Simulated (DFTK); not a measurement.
# TaC (Fm-3m) in DFTK: a series of runs, part 2 of 2

DFTK 0.8.2. The steps go on from the part before.

## Step 7: Single point, PBEsol, 10.77 Å³/atom (volume scaled by 0.98)

run.jl

```julia
using DFTK
using PseudoPotentialData
using Unitful, UnitfulAtomic
using LinearAlgebra, Printf
using AtomsBase
include("save.jl")
disable_threading()

cell = [[0.0, 2.223, 2.223],
        [2.223, 0.0, 2.223],
        [2.223, 2.223, 0.0]]u"Å"
system = periodic_system([:Ta => [0.0, 0.0, 0.0],
                          :C => [0.5, 0.5, 0.5]],
                         cell; fractional=true)
lattice   = austrip.(hcat(cell_vectors(system)...))
symbols   = atomic_symbol(system, :) .|> Symbol
positions = [lattice \ austrip.(position(system, i)) for i in 1:length(system)]
pseudopotentials = PseudoFamily("cp2k.nc.sr.pbe.v0_1.largecore.gth")
elements = Dict(s => ElementPsp(s, pseudopotentials) for s in unique(symbols))
atoms    = [elements[s] for s in symbols]

build_model(lattice, positions; symmetries=true) =
    model_DFT(lattice, atoms, positions;
              functionals=PBEsol(),
              temperature=austrip(0.05u"eV"),
              smearing=Smearing.FermiDirac(),
              symmetries)
Ecut  = 43.0  # hartree
kgrid = [7, 7, 7]
tol   = 1e-6
to_GPa = ustrip(uconvert(u"GPa", 1u"hartree/bohr^3"))

results["points"] = []
for scale in [0.94, 0.96, 0.98, 1.0, 1.02, 1.04, 1.06]
    println("\n=== scale = ", scale)
    model = build_model(cbrt(scale) * lattice, positions)
    basis = PlaneWaveBasis(model; Ecut, kgrid)
    t0 = time()
    scfres = self_consistent_field(basis;
                                   tol,
                                   nbandsalg=AdaptiveBands(model; n_bands_converge=9))
    seconds = time() - t0
    @printf "SCF: %d iterations, %.1f s\n" scfres.n_iter seconds
    forces = compute_forces_cart(scfres)
    stress = compute_stresses_cart(scfres)
    @printf "V = %.5f Å^3  F = %.8f Ha  max force = %.5f eV/Å  p = %.4f GPa\n" ustrip(auconvert(u"Å^3", model.unit_cell_volume)) scfres.energies.total ustrip(auconvert(u"eV/Å", maximum(norm, forces))) (-tr(stress) / 3 * to_GPa)
    push!(results["points"], save_scf!(scfres; forces, stress, d=Dict{String,Any}("seconds" => seconds, "n_matvec" => get(scfres, :n_matvec, 0))))
end

# third-order Birch-Murnaghan fit in x = V^(-2/3)
V = [0.94, 0.96, 0.98, 1.0, 1.02, 1.04, 1.06] * abs(det(lattice))
E = [p["total"] for p in results["points"]]
x = V .^ (-2 / 3)
c = [x .^ 0 x x .^ 2 x .^ 3] \ E
Δ = c[3]^2 - 3c[2] * c[4]
if Δ > 0
    x0 = (-c[3] + sqrt(Δ)) / 3c[4]
    B0 = 4 / 9 * x0^(7 / 2) * (2c[3] + 6c[4] * x0)
    @printf "V0 = %.4f Å^3  B0 = %.2f GPa\n" ustrip(auconvert(u"Å^3", x0^(-3 / 2))) B0 * to_GPa
end
```

Command:

```
> julia --threads=1 run.jl  # one pass of the loop, scale = 0.98; save.jl only writes the numbers to a file and isn't shown; printed stress counts tension as positive
```

The run converged. Its results:

```
Free energy            : -291.0205 eV
Band gap on the k mesh : none (metal or under the smearing width)
```

Caveat: the minimum lies near or beyond the end of the volumes run; the cutoff is short for these potentials, so energies and forces aren't converged, fitted volumes are rough and the log's stress (off by 3 to 10 GPa or more in trials) isn't used; the potentials were made for another functional, which shifts forces and pressure; this set keeps more shells in the core, which shifts pressures and gaps.

## Step 8: Single point, PBEsol, 10.99 Å³/atom

run.jl is that of step 7.

Command:

```
> julia --threads=1 run.jl  # one pass of the loop, scale = 1.0; save.jl only writes the numbers to a file and isn't shown; printed stress counts tension as positive
```

It converged, with:

| Quantity | Value |
| --- | --- |
| Free energy | -291.1063 eV |
| Band gap on the k mesh | none (metal or under the smearing width) |

Caveat: the minimum lies near or beyond the end of the volumes run; the cutoff is short for these potentials, so energies and forces aren't converged, fitted volumes are rough and the log's stress (off by 3 to 10 GPa or more in trials) isn't used; the potentials were made for another functional, which shifts forces and pressure; this set keeps more shells in the core, which shifts pressures and gaps.

## Step 9: Single point, PBEsol, 11.21 Å³/atom (volume scaled by 1.02)

run.jl is that of step 8.

Potentials or basis: cp2k.nc.sr.pbe.v0_1.largecore.gth (PBE, GTH, large core).

Command:

```
> julia --threads=1 run.jl  # one pass of the loop, scale = 1.02; save.jl only writes the numbers to a file and isn't shown; printed stress counts tension as positive
```

Hardware: 1 thread of Intel Xeon Platinum 8488C (Sapphire Rapids), shared host.

It converged, with:

| Property | Result |
| --- | --- |
| Free energy | -291.1688 eV |
| Band gap on the k mesh | none (metal or under the smearing width) |

Caveat: the minimum lies near or beyond the end of the volumes run; the cutoff is short for these potentials, so energies and forces aren't converged, fitted volumes are rough and the log's stress (off by 3 to 10 GPa or more in trials) isn't used; the potentials were made for another functional, which shifts forces and pressure; this set keeps more shells in the core, which shifts pressures and gaps.

## Step 10: Single point, PBEsol, 11.42 Å³/atom (volume scaled by 1.04)

run.jl is that of step 9.

Command:

```
> julia --threads=1 run.jl  # one pass of the loop, scale = 1.04; save.jl only writes the numbers to a file and isn't shown; printed stress counts tension as positive
```

The run converged. Its results:

```
Free energy            : -291.2117 eV
Band gap on the k mesh : none (metal or under the smearing width)
```

Caveat: the minimum lies near or beyond the end of the volumes run; the cutoff is short for these potentials, so energies and forces aren't converged, fitted volumes are rough and the log's stress (off by 3 to 10 GPa or more in trials) isn't used; the potentials were made for another functional, which shifts forces and pressure; this set keeps more shells in the core, which shifts pressures and gaps.

## Step 11: Single point, PBEsol, 11.64 Å³/atom (volume scaled by 1.06)

run.jl is that of step 10.

Command:

```
> julia --threads=1 run.jl  # one pass of the loop, scale = 1.06; save.jl only writes the numbers to a file and isn't shown; printed stress counts tension as positive
```

It converged, with:

```
Free energy            : -291.2361 eV
Band gap on the k mesh : none (metal or under the smearing width)
```

Caveat: the minimum lies near or beyond the end of the volumes run; the cutoff is short for these potentials, so energies and forces aren't converged, fitted volumes are rough and the log's stress (off by 3 to 10 GPa or more in trials) isn't used; the potentials were made for another functional, which shifts forces and pressure; this set keeps more shells in the core, which shifts pressures and gaps.

## Step 12: Equation of state, RPBE

run.jl: that of step 11 with these lines changed.

```diff
@@ -4,3 +4,2 @@
 using LinearAlgebra, Printf
-using AtomsBase
 include("save.jl")
@@ -8,12 +7,12 @@
 
-cell = [[0.0, 2.223, 2.223],
-        [2.223, 0.0, 2.223],
-        [2.223, 2.223, 0.0]]u"Å"
-system = periodic_system([:Ta => [0.0, 0.0, 0.0],
-                          :C => [0.5, 0.5, 0.5]],
-                         cell; fractional=true)
-lattice   = austrip.(hcat(cell_vectors(system)...))
-symbols   = atomic_symbol(system, :) .|> Symbol
-positions = [lattice \ austrip.(position(system, i)) for i in 1:length(system)]
-pseudopotentials = PseudoFamily("cp2k.nc.sr.pbe.v0_1.largecore.gth")
+lines = readlines("TaC.cif")
+tag(name) = parse(Float64, split(only(filter(startswith(name), lines)))[2])
+a, b, c = tag.(["_cell_length_a", "_cell_length_b", "_cell_length_c"])
+α, β, γ = deg2rad.(tag.(["_cell_angle_alpha", "_cell_angle_beta", "_cell_angle_gamma"]))
+cx, cy  = cos(β), (cos(α) - cos(β) * cos(γ)) / sin(γ)
+lattice = austrip(1u"Å") * [a b*cos(γ) c*cx; 0 b*sin(γ) c*cy; 0 0 c*sqrt(1 - cx^2 - cy^2)]
+sites     = split.(lines[findlast(startswith("_atom_site_"), lines)+1:end])
+symbols   = [Symbol(s[2]) for s in sites]
+positions = [parse.(Float64, s[5:7]) for s in sites]
+pseudopotentials = PseudoFamily("dojo.nc.sr.pbe.v0_5.standard.upf")
 elements = Dict(s => ElementPsp(s, pseudopotentials) for s in unique(symbols))
@@ -23,3 +22,3 @@
     model_DFT(lattice, atoms, positions;
-              functionals=PBEsol(),
+              functionals=[:gga_x_rpbe, :gga_c_pbe],
               temperature=austrip(0.05u"eV"),
@@ -27,3 +26,3 @@
               symmetries)
-Ecut  = 43.0  # hartree
+Ecut  = 41.0  # hartree
 kgrid = [7, 7, 7]
@@ -40,3 +39,3 @@
                                    tol,
-                                   nbandsalg=AdaptiveBands(model; n_bands_converge=9))
+                                   nbandsalg=AdaptiveBands(model; n_bands_converge=13))
     seconds = time() - t0
```

TaC.cif

```cif
data_TaC
_cell_length_a 3.14379675
_cell_length_b 3.14379675
_cell_length_c 3.14379675
_cell_angle_alpha 60.00000000
_cell_angle_beta 60.00000000
_cell_angle_gamma 60.00000000
_space_group_name_H-M_alt 'P1'
_space_group_name_Hall 'P 1'
_space_group_IT_number 1
loop_
_space_group_symop_operation_xyz
'x,y,z'
loop_
_atom_site_label
_atom_site_type_symbol
_atom_site_symmetry_multiplicity
_atom_site_Wyckoff_symbol
_atom_site_fract_x
_atom_site_fract_y
_atom_site_fract_z
_atom_site_occupancy
Ta1 Ta 1 a 0.0000000000 0.0000000000 0.0000000000 1
C1 C 1 a 0.5000000000 0.5000000000 0.5000000000 1
```

Potentials or basis: dojo.nc.sr.pbe.v0_5.standard.upf (PBE).

Command:

```
> julia --threads=1 run.jl  # save.jl only writes the numbers to a file and isn't shown; printed stress counts tension as positive
```

The run converged. Its results:

```yaml
Equilibrium_volume: 11.31 Å³/atom
Bulk_modulus: 314 GPa
Pressure_derivative_of_the_bulk_modulus: 4.2
```

Energy against volume, from the lowest point:
| volume (Å³/atom) | energy (meV/atom) |
| --- | --- |
| 10.326 | 98.07 |
| 10.546 | 56.77 |
| 10.766 | 27.40 |
| 10.985 | 8.83 |
| 11.205 | 0.01 |
| 11.425 | 0.00 |
| 11.645 | 7.95 |

Caveat: the potentials were made for another functional, which shifts forces and pressure. Zero-point motion and thermal expansion aren't in these numbers.

## Step 13: For comparison

An earlier run on the cell as given: functional PBE; potentials or basis dojo.nc.sr.pbe.v0_4_1.standard.upf (PBE); cutoff 1116 eV; k mesh 10 × 10 × 10; occupations fermi-dirac, width 0.05 eV; no spin polarisation.

* Pressure: 6.4 GPa
* Band gap on the k mesh: none (metal or under the smearing width)

## Step 14: Summary

| task | level | potentials or basis | k mesh | cutoff (eV) | valence electrons | gap on the mesh (eV) |
| --- | --- | --- | --- | --- | --- | --- |
| band structure | LDA | cp2k.nc.sr.lda.v0_1.largecore.gth (LDA, GTH, large core) | 10 × 10 × 10 | 1143 | C 4, Ta 5 | none |
| equation of state | PBEsol | cp2k.nc.sr.pbe.v0_1.largecore.gth (PBE, GTH, large core) | 7 × 7 × 7 | 1170 | C 4, Ta 5 | - |
| equation of state | RPBE | dojo.nc.sr.pbe.v0_5.standard.upf (PBE) | 7 × 7 × 7 | 1116 | C 4, Ta 13 | - |
| single point | PBE | dojo.nc.sr.pbe.v0_4_1.standard.upf (PBE) | 10 × 10 × 10 | 1116 | C 4, Ta 13 | none |

Alike in all rows: no spin polarisation; cell as given; smearing fermi-dirac 0.05 eV.

Caveats: this set keeps more shells in the core, which shifts pressures and gaps (some runs); the potentials were made for another functional, which shifts forces and pressure (some runs); spin-orbit coupling is left out, which moves the levels of the heavy elements (some runs); the minimum lies near or beyond the end of the volumes run (some runs).

Absolute energies hang on the potentials; compare differences alone.
